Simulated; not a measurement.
**Rb2MgH4, one structure, two calculations**

Cell: a Materials Project structure (computed, not necessarily an observed phase).

Space group Pnma (No. 62); a = 8.7703, b = 8.2496, c = 10.6360 Å.

```csv
site,Wyckoff,site symmetry,x,y,z
Rb1,4c,.m.,0.9894,0.7500,0.7608
Rb2,4c,.m.,0.2437,0.2500,0.8332
Mg,4c,.m.,0.2409,0.2500,0.4860
H13,4c,.m.,0.0499,0.2500,0.5579
H14,4c,.m.,0.0936,0.7500,0.0920
H15,8d,1,0.2435,0.5838,0.8648
```

One atom of each set is listed.

First run. Method: Kohn–Sham DFT, PBE, plane waves and PAW, scalar-relativistic, 420 eV cutoff, Γ-centred 3×4×3 k-points, Fermi–Dirac smearing 0.02 eV.

```csv
site,V_zz (10²¹ V/m²),η
Rb1,-7.71,0.90
Rb2,3.95,0.87
Mg,1.33,0.41
H13,0.50,0.09
H14,0.48,0.17
H15,0.39,0.03
```

Second run. The same atoms and settings, except that the cutoff is 550 eV.

Task: What does the second run give?

Result: 

```
site   V_zz     η  change of V_zz
 Rb1  -7.72  0.90           -0.01
 Rb2   3.95  0.87            0.00
  Mg   1.33  0.41            0.00
 H13   0.50  0.09            0.00
 H14   0.47  0.17           -0.01
 H15   0.39  0.03            0.00
```

No V_zz moves by more than 0.01.

Without spin–orbit coupling (the program notes it for Rb) the gradients can shift by some per cent, and by up to a factor of two, as the program warns.

Timing: of two timed runs behind this (inputs of 28 atoms), the shorter needed 84 s of wall time and the longer 2.3 min, on one thread of Arm Neoverse V1. Launch command: `dft run input.yaml --threads 1 --pin off --max-ram 2560MiB --backend cpu --events-out ev --progress --plain --runs-dir out`. The hosts were shared, and the program was a development build.
